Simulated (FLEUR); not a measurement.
# TaCuN2 (R-3m) in FLEUR: notebook

Runs on TaCuN2. Level: PBEsol. Tasks: equation of state.

Everything below comes from runs of FLEUR MaX-R8.1 (later development tree). Logs are shortened: lines on timing, memory, paths and dates and some standing lists are left out, and cuts for length are marked.

**1. The crystal as given**

Symmetry: R-3m, No. 166, trigonal system. Conventional cell: a = 3.136 Å, b = 3.136 Å, c = 17.438 Å, α = 90.00°, β = 90.00°, γ = 120.00°. Around Ta (site symmetry -3m) lie 6 N at 1.99 Å. Around Cu (site symmetry -3m) lie 2 N at 2.08 Å. N (site symmetry 3m) has 3 Ta at 1.99 Å and 1 Cu at 2.08 Å as nearest neighbours.

**2. Equation of state, PBEsol, 11.63 Å³/atom (volume scaled by 0.94)**

inp.xml reads:

```xml
<?xml version="1.0" encoding="UTF-8" standalone="no"?>
<fleurInput fleurInputVersion="0.39">
   <comment>
      TaCuN2                                                                                              
   </comment>
   <calculationSetup>
      <cutoffs Kmax="5.58" Gmax="17.3" GmaxXC="17.3" numbands="0"/>
      <scfLoop itmax="60" minDistance="0.00001" maxIterBroyd="15" imix="Anderson" alpha="0.05" precondParam="0.0" spinf="2.0" sdNocoIR="T"/>
      <coreElectrons ctail="T" frcor="F" kcrel="0" coretail_lmax="0"/>
      <xcFunctional name="PBEs" relativisticCorrections="F"/>
      <magnetism jspins="1"/>
      <soc l_soc="F" theta="0.0" phi="0.0" spav="F"/>
      <expertModes spex="0" secvar="F"/>
      <geometryOptimization l_f="F" forcealpha="1.0" forcemix="BFGS" epsdisp="0.0005" epsforce="0.0002"/>
      <ldaU l_linMix="F" mixParam="0.05" spinf="1.0"/>
   </calculationSetup>
   <cell>
      <bzIntegration valenceElectrons="56.0" mode="hist" fermiSmearingEnergy="0.00183747">
         <kPointListSelection listName="default-1"/>
         <!-- k-points included here -->
         <xi:include xmlns:xi="http://www.w3.org/2001/XInclude" href="kpts.xml"> </xi:include>
      </bzIntegration>
      <!-- symmetry operations included here -->
      <xi:include xmlns:xi="http://www.w3.org/2001/XInclude" href="sym.xml"> </xi:include>
      <bulkLattice scale="0.9795861087">
         <bravaisMatrix>
            <row-1>    2.9630905633727997     1.7107411344166832    10.9843480536545908</row-1>
            <row-2>   -2.9630905633727997     1.7107411344166832    10.9843480536545908</row-2>
            <row-3>    0.0000000000000000    -3.4214822688333664    10.9843480536545908</row-3>
         </bravaisMatrix>
      </bulkLattice>
   </cell>
   <atomSpecies>
[... 27 lines left out ...]
         <lo type="SCLO" l="2" n="3" eDeriv="2"/>
         <lo type="SCLO" l="3" n="4" eDeriv="2"/>
      </species>
      <species name="Nitrogen (N)" element="N" atomicNumber="7">
         <mtSphere radius="1.29" gridPoints="441" logIncrement="0.023"/>
         <atomicCutoffs lmax="8" lnonsphr="8"/>
         <electronConfig flipSpins="F">
            <coreConfig>(1s1/2)</coreConfig>
            <valenceConfig>(2s1/2) (2p1/2) (2p3/2)</valenceConfig>
            <stateOccupation state="(2p1/2)" spinUp="0.500000" spinDown="0.500000"/>
            <stateOccupation state="(2p3/2)" spinUp="1.000000" spinDown="1.000000"/>
         </electronConfig>
         <energyParameters s="2" p="2" d="3" f="4"/>
         <lo type="SCLO" l="0" n="2" eDeriv="2"/>
         <lo type="SCLO" l="1" n="2" eDeriv="2"/>
         <lo type="SCLO" l="2" n="3" eDeriv="2"/>
      </species>
   </atomSpecies>
   <atomGroups>
      <atomGroup species="Tantalum (Ta)">
         <relPos label="                   1">1.000/2.000 1.000/2.000 1.000/2.000</relPos>
         <force calculate="T" relaxXYZ="TTT"/>
      </atomGroup>
      <atomGroup species="Copper (Cu)">
         <relPos label="                   2">.0000000000 .0000000000 .0000000000</relPos>
         <force calculate="T" relaxXYZ="TTT"/>
      </atomGroup>
      <atomGroup species="Nitrogen (N)">
         <relPos label="                   3">-.1190000000 -.1190000000 -.1190000000</relPos>
         <relPos label="                   4">.1190000000 .1190000000 .1190000000</relPos>
         <force calculate="T" relaxXYZ="TTT"/>
      </atomGroup>
   </atomGroups>
   <output dos="F" band="F" slice="F">
      <checks vchk="F" cdinf="F"/>
      <bandDOS minEnergy="-.5*Htr" maxEnergy="0.5*Htr" sigma="0.015" storeEVData="T"/>
      <vacuumDOS vacdos="F" integ="F" star="F" nstars="0" locx1="0.0" locy1="0.0" locx2="0.0" locy2="0.0" nstm="0" tworkf="0.0"/>
      <unfoldingBand unfoldBand="F" supercellX="1" supercellY="1" supercellZ="1"/>
      <plotting iplot="0" polar="F">
         <plot TwoD="T" vec1="  1.0  0.0  0.0" vec2="  0.0  1.0  0.0" vec3="  0.0  0.0  1.0" zero="  0.0  0.0  0.0" file="plot"/>
      </plotting>
      <chargeDensitySlicing numkpt="0" minEigenval="0.0" maxEigenval="0.0" nnne="0" pallst="F"/>
      <specialOutput eonly="F"/>
      <moessbauerParams electricFieldGradient="T" isomerShift="T" coreHyperfine="T" valenceHyperfine="T"/>
      <magneticCircularDichroism mcd="F" energyLo="-10.0" energyUp="0.0"/>
   </output>
  <!-- We include the file relax.xml here to enable relaxations (see documentation) -->
  <xi:include xmlns:xi="http://www.w3.org/2001/XInclude" href="relax.xml"> <xi:fallback/> </xi:include>
</fleurInput>
```

Potentials or basis: all-electron, FLAPW.

The run is started by

```console
inpgen -f crystal.txt -profile fastHighL
# inp.xml edited to the form shown
mpirun -n 4 fleur_MPI -pe_per_kpt 1
```

The log of the run:

```text
Welcome to FLEUR        (www.flapw.de)
      MaX-Release 8.1          (www.max-centre.eu)

 ========== k-point set info ==========
 Selected k-point list: default-1
 k-point list type: mesh
 10 x 10 x 10
 Number of k points: 116

 ------------Calculation Setup---------------------------
 Number of MPI-tasks      :            4
 Number of PE/node        :            4
 Number of OMP-threads    :            1
 Using exactly            1  PE per kpt
 k-points in parallel     :            4
 pe's per k-point         :            1
 No of k-point loops      :           29
 Using exactly            1  PE per kpt
 Using exactly            1  PE per kpt
 Using exactly            1  PE per kpt
 Eigenvalue solver        :       lapack
 Number of basis functions:         1078
 Approximate size of matrices (H+S) per k-point:         0.017 GB
 --------------------------------------------------------
 Iteration:     1   Distance:      70.84247958 me/bohr^3
 Iteration:     2   Distance:      28.28857380 me/bohr^3
 Iteration:     3   Distance:      24.25778013 me/bohr^3
 Iteration:     4   Distance:      10.32250517 me/bohr^3
 Iteration:     5   Distance:       9.52323740 me/bohr^3
 Iteration:     6   Distance:       8.79004118 me/bohr^3
 Iteration:     7   Distance:       2.68257495 me/bohr^3
 Iteration:     8   Distance:       2.22940403 me/bohr^3
 Iteration:     9   Distance:       0.39424111 me/bohr^3
 Iteration:    10   Distance:       0.59390126 me/bohr^3
 Iteration:    11   Distance:       0.10434696 me/bohr^3
 Iteration:    12   Distance:       0.04876319 me/bohr^3
 Iteration:    13   Distance:       0.05308321 me/bohr^3
 Iteration:    14   Distance:       0.00736456 me/bohr^3
 Iteration:    15   Distance:       0.00574622 me/bohr^3
 Iteration:    16   Distance:       0.00505649 me/bohr^3
 Iteration:    17   Distance:       0.00269196 me/bohr^3
 Iteration:    18   Distance:       0.00062684 me/bohr^3
 Iteration:    19   Distance:       0.00036318 me/bohr^3
 Iteration:    20   Distance:       0.00012117 me/bohr^3
 Iteration:    21   Distance:       0.00008310 me/bohr^3
 Iteration:    22   Distance:       0.00003326 me/bohr^3
 Iteration:    23   Distance:       0.00000981 me/bohr^3

 ********************************************************************
 Run finished successfully
 Stop message:
   all done
 ********************************************************************
```

Run time: 3.7 min. Hardware: 4 MPI ranks of Intel Xeon 6975P-C (Granite Rapids), shared host.

What came out:

```yaml
Free_energy: -473051.0642 eV
Band_gap_on_the_k_mesh: 0.92 eV, indirect (least direct gap 1.36 eV)
Valence_electrons_inside_the_program's_atomic_spheres: Ta 23.68; Cu 17.76; N 3.00 (radii Ta 2.09, Cu 2.23, N 1.29 bohr)
```

Caveat: spin-orbit coupling is left out, which moves the levels of the heavy elements.

**3. Equation of state, PBEsol, 11.88 Å³/atom (volume scaled by 0.96)**

Changes to inp.xml since step 2:

```diff
@@ -24,3 +24,3 @@
       <xi:include xmlns:xi="http://www.w3.org/2001/XInclude" href="sym.xml"> </xi:include>
-      <bulkLattice scale="0.9795861087">
+      <bulkLattice scale="0.9864848297">
          <bravaisMatrix>
```

Potentials or basis: all-electron, FLAPW.

The run is started by

```console
inpgen -f crystal.txt -profile fastHighL
# inp.xml edited to the form shown
mpirun -n 4 fleur_MPI -pe_per_kpt 1
```

It took 3.9 min on 4 MPI ranks of Intel Xeon 6975P-C (Granite Rapids), shared host.

It converged, with:

```yaml
Free_energy: -473051.2662 eV
Band_gap_on_the_k_mesh: 0.92 eV, indirect (least direct gap 1.37 eV)
Valence_electrons_inside_the_program's_atomic_spheres: Ta 23.64; Cu 17.74; N 2.99 (radii Ta 2.09, Cu 2.23, N 1.29 bohr)
```

Caveat: spin-orbit coupling is left out, which moves the levels of the heavy elements.

**4. Equation of state, PBEsol, 12.13 Å³/atom (volume scaled by 0.98)**

Changes to inp.xml since step 3:

```diff
@@ -24,3 +24,3 @@
       <xi:include xmlns:xi="http://www.w3.org/2001/XInclude" href="sym.xml"> </xi:include>
-      <bulkLattice scale="0.9864848297">
+      <bulkLattice scale="0.9932883884">
          <bravaisMatrix>
```

The run is started by

```console
inpgen -f crystal.txt -profile fastHighL
# inp.xml edited to the form shown
mpirun -n 4 fleur_MPI -pe_per_kpt 1
```

Wall time 4.1 min (4 MPI ranks of Intel Xeon 6975P-C (Granite Rapids), shared host).

Results (log left out):

* Free energy: -473051.4278 eV
* Band gap on the k mesh: 0.93 eV, indirect (least direct gap 1.37 eV)
* Valence electrons inside the program's atomic spheres: Ta 23.60; Cu 17.73; N 2.97 (radii Ta 2.09, Cu 2.23, N 1.29 bohr)

Caveat: spin-orbit coupling is left out, which moves the levels of the heavy elements.

**5. Equation of state, PBEsol, 12.38 Å³/atom**

Changes to inp.xml since step 4:

```diff
@@ -24,3 +24,3 @@
       <xi:include xmlns:xi="http://www.w3.org/2001/XInclude" href="sym.xml"> </xi:include>
-      <bulkLattice scale="0.9932883884">
+      <bulkLattice scale="1.0000000000">
          <bravaisMatrix>
```

The run is started by

```console
inpgen -f crystal.txt -profile fastHighL
# inp.xml edited to the form shown
mpirun -n 4 fleur_MPI -pe_per_kpt 1
```

It took 4.3 min on 4 MPI ranks of Intel Xeon 6975P-C (Granite Rapids), shared host.

The run converged. Its results:

```
Free energy                                           : -473051.5524 eV
Band gap on the k mesh                                : 0.93 eV, indirect (least direct gap 1.38 eV)
Valence electrons inside the program's atomic spheres : Ta 23.57; Cu 17.71; N 2.96 (radii Ta 2.09, Cu 2.23, N 1.29 bohr)
```

Caveat: spin-orbit coupling is left out, which moves the levels of the heavy elements.

**6. Equation of state, PBEsol, 12.62 Å³/atom (volume scaled by 1.02)**

Changes to inp.xml since step 5:

```diff
@@ -24,3 +24,3 @@
       <xi:include xmlns:xi="http://www.w3.org/2001/XInclude" href="sym.xml"> </xi:include>
-      <bulkLattice scale="1.0000000000">
+      <bulkLattice scale="1.0066227096">
          <bravaisMatrix>
```

Potentials or basis: all-electron, FLAPW.

The run is started by

```console
inpgen -f crystal.txt -profile fastHighL
# inp.xml edited to the form shown
mpirun -n 4 fleur_MPI -pe_per_kpt 1
```

It took 4.8 min on 4 MPI ranks of Intel Xeon 6975P-C (Granite Rapids), shared host.

It converged, with:

| Item | Value |
| --- | --- |
| Free energy | -473051.6435 eV |
| Band gap on the k mesh | 0.94 eV, indirect (least direct gap 1.38 eV) |
| Valence electrons inside the program's atomic spheres | Ta 23.53; Cu 17.70; N 2.95 (radii Ta 2.09, Cu 2.23, N 1.29 bohr) |

Caveat: spin-orbit coupling is left out, which moves the levels of the heavy elements.

**7. Equation of state, PBEsol, 12.87 Å³/atom (volume scaled by 1.04)**

Changes to inp.xml since step 6:

```diff
@@ -24,3 +24,3 @@
       <xi:include xmlns:xi="http://www.w3.org/2001/XInclude" href="sym.xml"> </xi:include>
-      <bulkLattice scale="1.0066227096">
+      <bulkLattice scale="1.0131594038">
          <bravaisMatrix>
```

The run is started by

```console
inpgen -f crystal.txt -profile fastHighL
# inp.xml edited to the form shown
mpirun -n 4 fleur_MPI -pe_per_kpt 1
```

Wall time 4.6 min (4 MPI ranks of Intel Xeon 6975P-C (Granite Rapids), shared host).

It converged, with:

- Free energy: -473051.7044 eV
- Band gap on the k mesh: 0.94 eV, indirect (least direct gap 1.38 eV)
- Valence electrons inside the program's atomic spheres: Ta 23.50; Cu 17.69; N 2.94 (radii Ta 2.09, Cu 2.23, N 1.29 bohr)

Caveat: spin-orbit coupling is left out, which moves the levels of the heavy elements.

**8. Equation of state, PBEsol, 13.12 Å³/atom (volume scaled by 1.06)**

Changes to inp.xml since step 7:

```diff
@@ -24,3 +24,3 @@
       <xi:include xmlns:xi="http://www.w3.org/2001/XInclude" href="sym.xml"> </xi:include>
-      <bulkLattice scale="1.0131594038">
+      <bulkLattice scale="1.0196128224">
          <bravaisMatrix>
```

The run is started by

```console
inpgen -f crystal.txt -profile fastHighL
# inp.xml edited to the form shown
mpirun -n 4 fleur_MPI -pe_per_kpt 1
```

It took 4.8 min on 4 MPI ranks of Intel Xeon 6975P-C (Granite Rapids), shared host.

Results (log left out):

```yaml
Free_energy: -473051.7376 eV
Band_gap_on_the_k_mesh: 0.94 eV, indirect (least direct gap 1.37 eV)
Valence_electrons_inside_the_program's_atomic_spheres: Ta 23.48; Cu 17.68; N 2.92 (radii Ta 2.09, Cu 2.23, N 1.29 bohr)
```

Caveat: spin-orbit coupling is left out, which moves the levels of the heavy elements.

**9. Equation of state, PBEsol**

Potentials or basis: all-electron, FLAPW.

This step only gathers the single runs of the series.

Results:

- Equilibrium volume: 13.33 Å³/atom (rough: see the caveat)
- Bulk modulus at fixed shape and positions: 202 GPa (rough)

Energy against volume, from the lowest point:
```tsv
volume (Å³/atom)	energy (meV/atom)
11.634	168.35
11.881	117.85
12.129	77.47
12.377	46.31
12.624	23.53
12.872	8.31
13.119	0.00
```

Caveat: the minimum lies near or beyond the end of the volumes run; the cell was scaled at fixed shape and fractional positions, which overstates the stiffness of a crystal with free parameters, most of all of layers and chains; the run has no spin polarisation. The run has no spin-orbit coupling, so splittings on Ta are missing.
